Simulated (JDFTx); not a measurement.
Input of a JDFTx 1.7.0 (patched build) run:

Contents of TiPt.in:

```
lattice \
    6.0320057898     0.0000000000     0.0000000000 \
    0.0000000000     6.0320057898     0.0000000000 \
    0.0000000000     0.0000000000     6.0320057898
coords-type Lattice
ion Pt     0.0000000000     0.0000000000     0.0000000000 1
ion Ti     0.5000000000     0.5000000000     0.5000000000 1

ion-species pseudo/Pt.upf
ion-species pseudo/Ti.upf
elec-cutoff 42 336
elec-ex-corr gga-PBEsol
kpoint-folding 8 8 8
elec-smearing Fermi 0.0018374661
elec-n-bands 22
electronic-SCF nIterations 100 energyDiffThreshold 1e-09
electronic-minimize nIterations 30 energyDiffThreshold 1e-7
converge-empty-states yes
forces-output-coords Cartesian

dump-name run.$VAR
dump End Ecomponents EigStats BandEigs Kpoints Forces Stress ElecDensity Dtot KEdensity
```

Potentials or basis: PseudoDojo-SR-PBEsol-0.4.1-standard with smoothed tails.

Run with:

```bash
$ jdftx -c 1 -i TiPt.in -o TiPt.out
```

Predict the pressure.

-8.9 GPa.

Estimate the band gap on the k mesh.

none (metal or under the smearing width).

Spin-orbit coupling is left out, which matters for the levels of Pt.

The PBEsol single point behind this (2 atoms in its input) took 2.5 min (wall time) on one thread of Arm Neoverse V1. The host was shared with other jobs.
